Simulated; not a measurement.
# PbI$_{2}$, one cell by several methods

```yaml
crystal:
  lattice:
    - [2.27850, 1.31549, 6.97900]
    - [-2.27850, 1.31549, 6.97900]
    - [0.00000, -2.63099, 6.97900]
  atoms:
    - { symbol: Pb, position: [0.00000, 0.00000, 0.00000] }
    - { symbol: I, position: [0.24500, 0.24500, 0.24500] }
    - { symbol: I, position: [0.75500, 0.75500, 0.75500] }
```

Atoms are numbered in the order listed.

The cell is COD entry 9009142, as deposited and not checked against the literature; nothing was relaxed.

Spin–orbit coupling is left out, though it moves levels of the heavy atoms by tenths of an eV or more.

All numbers are computed: DFT, PBE, PAW with the program's default frozen-core files, scalar-relativistic; DFT, PBE, all-electron LAPW, scalar-relativistic.

For PAW: a Γ-centred 8×8×8 k mesh, Fermi–Dirac smearing of 0.02 eV, cutoff 420 eV, no spin polarisation. LAPW targets a basis error of 1 meV/atom. The runs share mesh, smearing and spin set-up. Plane-wave (PAW) pressures include the program's estimate of the Pulay term.

Stress and pressure are positive in compression.

Levels count from the top of the valence band.

PAW results:

```json
{"quantity": "pressure (GPa)", "PAW": "1.83"}
{"quantity": "stress xx (GPa)", "PAW": "1.77"}
{"quantity": "stress zz (GPa)", "PAW": "1.94"}
{"quantity": "force on I2, z (eV/Å)", "PAW": "-0.149"}
{"quantity": "band gap (eV)", "PAW": "2.211"}
{"quantity": "highest filled level at F (eV)", "PAW": "-0.704"}
{"quantity": "lowest empty level at F (eV)", "PAW": "2.767"}
{"quantity": "highest filled level at Γ (eV)", "PAW": "-0.791"}
{"quantity": "lowest empty level at Γ (eV)", "PAW": "2.398"}
{"quantity": "highest filled level at S0 (eV)", "PAW": "-0.339"}
{"quantity": "lowest empty level at S0 (eV)", "PAW": "3.500"}
```

(1) What does LAPW (all electrons) give for the same quantities?

## Answers

(1) 
```
                       quantity    LAPW
                 pressure (GPa)    1.83
                stress xx (GPa)    1.78
                stress zz (GPa)    1.94
          force on I2, z (eV/Å)  -0.149
                  band gap (eV)   2.210
 highest filled level at F (eV)  -0.704
   lowest empty level at F (eV)   2.766
 highest filled level at Γ (eV)  -0.792
   lowest empty level at Γ (eV)   2.397
highest filled level at S0 (eV)  -0.340
  lowest empty level at S0 (eV)   3.499
```

Of two timed runs behind this (inputs of 3 atoms), the shorter took 32 s of wall time and the longer 71 s, on one thread (processor not recorded). The program was a development build.
